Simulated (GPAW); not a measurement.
The system is In2Se3.

```xyz
5
Lattice="3.9754 0.0000 0.0000 1.9861 3.4440 0.0000 0.0164 0.0283 9.8641" Properties=species:S:1:pos:R:3 pbc="T T T"
In    3.9765    2.2985    1.8705
In    2.0014    1.1738    7.9936
Se    3.9893    2.3226    6.6715
Se    1.9886    1.1498    3.1926
Se    0.0000    0.0000    0.0000
```

The cell comes from a database or a generator and needn't be the stable form of this composition.

* Program: GPAW 26.7.0
* Task: single point
* Functional: PBE
* Potentials or basis: GPAW PAW data sets (gpaw-data 1.2.1)
* Cutoff: 600 eV
* Basis: pw
* k mesh: 8 × 8 × 3
* Occupations: fermi-dirac, width 0.05 eV
* Spin: no spin polarisation

On this cell: pressure 1.6 GPa; largest force 0.209 eV/Å; band gap on the k mesh 0.22 eV, indirect (least direct gap 0.57 eV).

The same run follows on a disturbed copy (atoms moved at random, drawn with an rms of 0.05 Å):

```
In Se
1.0
     3.97541    0.00000    0.00000
     1.98610    3.44403    0.00000
     0.01644    0.02833    9.86408
In Se
2 3
Direct
  0.67465 0.65325 0.19312
  0.33610 0.33264 0.81564
  0.67942 0.67151 0.67477
  0.33068 0.33284 0.32252
  0.01350 0.98423 0.00166
```

**Question.** What does the disturbed cell give?

**Answer.** The energy moves by +5.7 meV/atom; pressure 1.6 GPa; largest force 0.566 eV/Å; band gap on the k mesh 0.16 eV, indirect (least direct gap 0.52 eV).

Forces in eV/Å, atoms in the order of the input:
```
In  -0.094  0.280 -0.396
In   0.168  0.052 -0.303
Se  -0.189 -0.045  0.167
Se   0.088 -0.246  0.502
Se   0.028 -0.041  0.030
```

Stress tensor (GPa, compression positive):
```
 1.84 -0.20  0.47
-0.20  1.41 -0.25
 0.47 -0.25  1.50
```

Caveats: spin-orbit coupling is left out, which moves the levels of the heavy elements; an odd mesh through Γ misses points on the zone boundary, where band edges often lie.

Of two timed runs behind this (PBE single point; inputs of 5 atoms), the shorter took 4.9 min of wall time and the longer 5.2 min, on one thread of Arm Neoverse V2. The hosts were shared with other jobs.
